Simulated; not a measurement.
An 8-atom cell of AlO₂H (Pnnm) from a materials database, relaxed with r2SCAN. Around Al lie 6 O at 1.91–1.93 Å; around H lie 2 O at 1.20 Å; around O lie 1 H at 1.20 Å and 3 Al at 1.91–1.93 Å.

Space group Pnnm (No. 58). a = 4.148 Å, b = 4.683 Å, c = 2.832 Å, α = 90.00°, β = 90.00°, γ = 90.00°

| atom | site | symmetry | x | y | z |
| --- | --- | --- | --- | --- | --- |
| Al | 2a | ..2/m | 0.5000 | 0.5000 | 0.5000 |
| H | 2c | ..2/m | 0.5000 | 0.0000 | 0.5000 |
| O | 4g | ..m | 0.7389 | 0.1458 | 0.5000 |

The questions ask for values computed with an electronic-structure code on this geometry. Calculated for a static, non-magnetic cell.

Given (6×6×10 mesh): With PBE the gap is 6.29 eV and direct, at Γ.

Question: Estimate the gap with r2SCAN on 6×6×10.

Answer: r2SCAN gives a direct gap of 7.13 eV at Γ. The gap differs by +0.84 eV from PBE's.

Question: What does HSE06 give for the gap (4×4×6 mesh)?

Answer: With HSE06 the gap is 8.10 eV and direct, at Γ. The gap differs by +1.81 eV from PBE's.

Question: What does PBE0 give for the gap (4×4×6 mesh)?

Answer: With PBE0 the gap is 8.85 eV and direct, at Γ. The gap differs by +2.56 eV from PBE's.

Question: Roughly how does the cost of the PBE0 run (4×4×6) compare with r2SCAN's (6×6×10)?

Answer: About 8 times as much (5 core-minutes against 30 core-seconds, on 4 threads of AMD EPYC (Zen 3) (shared host)).

Question: How strongly does the crystal screen a field with clamped ions (r2SCAN)?

Answer: The clamped-ion dielectric constant comes out as 3.23, 3.06 and 2.92 along x, y and z. Born charges, averaged over directions: Al +2.99, H +1.00, O -2.00 e.

Question: What do these levels agree on?

Answer: r2SCAN covers 46 % of the step from PBE to HSE06, while HSE06 needs about 9 times r2SCAN's rough cost (on a coarser mesh). Among these functionals the gap stays direct.

The meshes of the hybrids are coarse, so their gaps aren't converged to the digits shown.
